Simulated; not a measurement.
Crystal: LiPb.

```
Pb Li
1.0
     2.49350    1.43962    2.06267
    -2.49350    1.43962    2.06267
     0.00000   -2.87925    2.06267
Pb Li
1 1
Direct
  0.00000 0.00000 0.00000
  0.50000 0.50000 0.50000
```

Base run:

- Program: an electronic-structure code
- Functional: BLYP
- Potentials or basis: all-electron LAPW, scalar-relativistic
- Cutoff: 150 eV (chosen from the basis error)
- Basis error allowed: 0.001 eV/atom
- k mesh: 8 × 8 × 8
- Occupations: fermi-dirac, width 0.05 eV
- Spin: no spin polarisation

Its results: pressure 2.9 GPa.

**Question.** After a change of settings the same cell gave: pressure 2.3 GPa. Which change was it?
A. functional from BLYP to PBEsol
B. functional from BLYP to RPBE
C. functional from BLYP to PBEsol; k mesh from 8 × 8 × 8 to 6 × 6 × 6
D. functional from BLYP to LDA

**Answer.** B.

Runs at the PBE level aren't shown here.

Timing: 6 timed runs behind this (inputs of 2 atoms) took 6.9 to 13 s of wall time each (median 12 s), on one thread of Arm Neoverse V1. The hosts were shared, and the program was a development build.
